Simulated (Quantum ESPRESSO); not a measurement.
A calculation with Quantum ESPRESSO 7.5 of TbP (ASE script, structure from a POSCAR):

run.py

```python
import numpy as np
from ase.calculators.espresso import Espresso, EspressoProfile
from ase.io import read

atoms = read('POSCAR')
atoms.set_initial_magnetic_moments([6.0, 0.0])

input_data = {
    'control': {'calculation': 'scf', 'prefix': 'pwscf', 'outdir': './tmp', 'tprnfor': True, 'tstress': True, 'disk_io': 'nowf'},
    'system': {'ecutwfc': 55.0, 'ecutrho': 440.0, 'nbnd': 22, 'occupations': 'smearing', 'smearing': 'fd', 'degauss': 0.00367493, 'nspin': 2},
    'electrons': {'conv_thr': 4e-10, 'electron_maxstep': 120, 'mixing_beta': 0.3},
}
pseudopotentials = {'Tb': 'Tb.paw.z_19.atompaw.wentzcovitch.v1.2.upf', 'P': 'P.pbe-n-rrkjus_psl.1.0.0.UPF'}
profile = EspressoProfile(command='pw.x', pseudo_dir='pseudo')
dft = Espresso(profile=profile, input_data=input_data, pseudopotentials=pseudopotentials, kpts=(8, 8, 8), koffset=(0, 0, 0))
atoms.calc = dft

print(f'energy {atoms.get_potential_energy():.8f} eV')
print('forces (eV/A)')
print(np.round(atoms.get_forces(), 6))
print('stress (eV/A^3, Voigt)')
print(np.round(atoms.get_stress(), 8))
print(f'Fermi level {dft.get_fermi_level():.4f} eV')
```

File POSCAR:

```
TbP
1.0
    0.0000000000      2.8440000000      2.8440000000
    2.8440000000      0.0000000000      2.8440000000
    2.8440000000      2.8440000000      0.0000000000
Tb P
1 1
Direct
    0.0000000000      0.0000000000      0.0000000000
    0.5000000000      0.5000000000      0.5000000000
```

Potentials or basis: SSSP 1.3 efficiency PBE.

Launch:

```sh
$ OMP_NUM_THREADS=1 python run.py
```

Problem. Write the same calculation in another form: native input, structure typed inline.

Solution. As run:

pw.in

```
&CONTROL
  calculation = 'scf'
  prefix = 'pwscf'
  outdir = './tmp'
  pseudo_dir = './pseudo'
  tprnfor = .true.
  tstress = .true.
  disk_io = 'nowf'
/
&SYSTEM
  ibrav = 0
  nat = 2
  ntyp = 2
  ecutwfc = 55
  ecutrho = 440
  nbnd = 22
  occupations = 'smearing'
  smearing = 'fd'
  degauss = 0.00367493
  nspin = 2
  starting_magnetization(1) = 0.3158
  starting_magnetization(2) = 0
/
&ELECTRONS
  conv_thr = 4d-10
  electron_maxstep = 120
  mixing_beta = 0.3
/
ATOMIC_SPECIES
Tb   158.9254 Tb.paw.z_19.atompaw.wentzcovitch.v1.2.upf
P     30.9738 P.pbe-n-rrkjus_psl.1.0.0.UPF
CELL_PARAMETERS angstrom
   0.0000000000    2.8440000000    2.8440000000
   2.8440000000    0.0000000000    2.8440000000
   2.8440000000    2.8440000000    0.0000000000
ATOMIC_POSITIONS crystal
Tb     0.0000000000    0.0000000000    0.0000000000
P      0.5000000000    0.5000000000    0.5000000000
K_POINTS automatic
8 8 8 0 0 0
```

Potentials or basis: SSSP 1.3 efficiency PBE.

Launch:

```sh
$ OMP_NUM_THREADS=1 pw.x -in pw.in > pw.out
```

Both were run:

|  | ASE script, structure from a POSCAR | native input, structure typed inline |
| --- | --- | --- |
| Pressure | -1.4 GPa | -1.4 GPa |
| Band gap on the k mesh | none (metal or under the smearing width) | none (metal or under the smearing width) |
| Net moment | 6.02 μB per cell | 6.02 μB per cell |
| Absolute moment | 6.02 μB per cell | 6.02 μB per cell |
| Site moments | Tb +5.95; P +0.01 μB | Tb +5.95; P +0.01 μB |
| Valence electrons inside the program's atomic spheres | Tb 16.31; P 4.09 | Tb 16.31; P 4.09 |

Keys that steer only the numerical path or the files written may differ.

Caveat: the magnetic or orbital state may not be the lowest; spin-orbit coupling is left out, which moves the levels of the heavy elements; without U or exact exchange the f levels are misplaced, which can close gaps and shift moments and volumes.

Timing: of two timed runs behind this (PBE single point; inputs of 2 atoms), the shorter needed 4.3 min of wall time and the longer 4.7 min, on one thread of Arm Neoverse V1. The hosts were shared with other jobs, which can slow a run.
